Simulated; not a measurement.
# BeSe: convergence with smearing width

Input of the first run (smearing width 0.3 eV); the others differ in this setting and in those tied to it:

File input.yaml:

```yaml
crystal:
  lattice:
    - [0.0, 2.535, 2.535]
    - [2.535, 0.0, 2.535]
    - [2.535, 2.535, 0.0]
  atoms:
    - { symbol: Se, position: [0.75, 0.75, 0.75] }
    - { symbol: Be, position: [0.0, 0.0, 0.0] }
hamiltonian:
  xc: pbe
  pseudopotentials: { kind: paw_fr }
magnetization:
  noncollinear: true
  spin_orbit: true
kpoints:
  mp_grid: { grid: [8, 8, 8] }
scf:
  occupations: { method: gaussian, width: 0.3 }
output:
  forces: true
  stress: true
  eigenvalues: true
```

Potentials or basis: built-in PAW.

Command:

```bash
$ dft run input.yaml --threads 2 --pin off --max-ram 5632MiB --backend cpu --events-out ev --progress --plain --runs-dir out
```

Hardware: 2 threads of Intel(R) Xeon(R) Processor @ 2.50GHz (Skylake/Cascade Lake), with other jobs on the host.

```tsv
smearing width	energy less the tightest run, at zero smearing (meV/atom)	SCF cycles	CPU time (s)	peak memory (GiB)
0.3 eV	0.00	7	8.3	0.43
0.2 eV	0.00	7	8	0.43
0.15 eV	0.00	7	8.2	0.43
0.1 eV	0.00	7	7.9	0.43
0.05 eV	0.00	7	8.8	0.43
0.025 eV	0.00	7	8.5	0.43
0.01 eV	0.00	7	9.1	0.43
0.005 eV	0.00	7	7.8	0.43
```

Against the tightest run, the energy stays within 1 meV/atom from 0.3 eV on. The tightest run that finished is the yardstick and may itself not be fully converged.
